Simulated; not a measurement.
# What moves the pressure of CuPd?

```xyz
2
Lattice="2.9880 0.0000 0.0000 0.0000 2.9880 0.0000 0.0000 0.0000 2.9880" Properties=species:S:1:pos:R:3 pbc="T T T"
Cu    0.0000    0.0000    0.0000
Pd    1.4940    1.4940    1.4940
```

Atom numbers follow the list: Cu1, Pd2.

The cell is COD entry 9008813, as deposited and not checked against the literature; nothing was relaxed.

Spin polarisation is left out, and whether a magnetic state lies lower isn't shown here.

These are results of an electronic-structure code, DFT, PBE, all-electron LAPW, scalar-relativistic, not measurements.

Numerical set-up: a Γ-centred 14×14×14 k mesh, Fermi–Dirac smearing of 0.05 eV, basis error target 0.25 meV/atom, no spin polarisation.

In this reference run the pressure is 4.3 GPa (positive in compression). Each change below is made alone, on the same k mesh, with fractional coordinates held unless an atom is moved; x, y and z are the Cartesian axes.

(1) One change shifts the pressure by +3.7 GPa. Which?
A. atom 1 (Cu) moved by (0.0000, 0.0000, 0.0500) Å
B. volume scaled by 1.02
C. volume scaled by 0.98
D. functional pbesol
E. no relativity
F. functional lda

## Answers

(1) C. The others give: atom 1 (Cu) moved by (0.0000, 0.0000, 0.0500) Å, +0.2 GPa; no relativity, +6.8 GPa; functional lda, -14.8 GPa; volume scaled by 1.02, -3.3 GPa; functional pbesol, -8.9 GPa.

Time and hardware: 7 timed runs behind this (inputs of 2 atoms) needed 52 s to 3.3 min of wall time each (median 56 s), on one thread of Arm Neoverse V1 or Arm Neoverse V2 (where recorded). Launch command of the longest: `dft run input.yaml --threads 1 --pin off --max-ram 2048MiB --backend cpu --events-out ev --progress --plain --runs-dir out`. Some hosts were shared, and the program was a development build.
